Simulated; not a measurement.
## Ca on a Sn site in SnS2

Computed with DFT PBE, scalar-relativistic, plane waves, PAW. Settings: 420 eV cutoff, 2×2×2 k-mesh, shifted by half a step, Gaussian smearing of 0.01 eV, no spin polarisation.

Host crystal, relaxed:

```cif
data_structure
_symmetry_space_group_name_H-M 'P 1'
_symmetry_Int_Tables_number 1
_cell_length_a 3.7031
_cell_length_b 3.7031
_cell_length_c 6.8277
_cell_angle_alpha 90.000
_cell_angle_beta 90.000
_cell_angle_gamma 120.000
_cell_volume 81.08
loop_
_atom_site_label
_atom_site_type_symbol
_atom_site_fract_x
_atom_site_fract_y
_atom_site_fract_z
_atom_site_occupancy
Sn1 Sn 0.00000 0.00000 0.00000 1
S1 S 0.33333 0.66667 0.21645 1
S2 S 0.66667 0.33333 0.78355 1
```

Supercell of 48 atoms, rows in host cell vectors: 3 2 1; -1 2 -1; -3 -2 1. Atoms relax at the host's cell, keeping the symmetry that the supercell leaves at the site. The cell is small, so energies carry finite-size errors of tenths of an eV. The host's Kohn–Sham gap is 1.53 eV. Atoms are taken from and returned to the elements' standard states. Charged cells are corrected for image charges with the computed static dielectric tensor (mean 12.3) and aligned with the host's potential at far atoms (alignment terms reach 0.12 eV; the program doubts the alignment in some charges, where it is up to 0.12 eV). No band-filling term is added, and the Fermi level counts from the host's valence band top.

Defect: Ca on a Sn site at (0.000, 0.000, 0.000) of the host cell.

Task: What is the formation energy of the neutral defect?

Result: -0.03 eV.

Task: Does the neutral defect carry a moment, and how do its surroundings relax?

Result: The neutral run had no spin polarisation, so a moment wasn't tested. The nearest neighbours before are 6 S at 2.60 Å; after relaxation the atoms near the site are 6 S at 2.79 Å; the largest move is 0.21 Å.

Task: Charges 0, -2 were computed. Which is stable where in the gap?

Result: Among the charges computed the stable one is 0 at the valence band top, changing to -2 at 0.43 eV. In charge 0 the cell has partly filled bands: a level of the defect may be part filled, the carrier may sit in the host's bands, or levels may cross between the k points, so transitions that involve it are doubtful. Levels between neighbouring charges: (0/-2) 0.43 eV.

Time and hardware: 6 of the runs behind this took 4 s to 6.9 min of wall time each (median 39 s), on 1 to 10 threads of Arm Neoverse V1 or Intel Xeon Platinum 8259CL (Skylake/Cascade Lake), where recorded. For example: PBE single point, 53 s on 4 threads; PBE relaxation (2 runs), 5.3 to 6.9 min each on 4 threads. Launch command of the longest: `dft run input.yaml --threads 4 --pin off --max-ram 6144MiB --backend cpu --events-out ev --progress --plain --runs-dir out`. The times give a sense of scale, and aren't a controlled comparison. Some machines were shared with other jobs. The program was a development build.
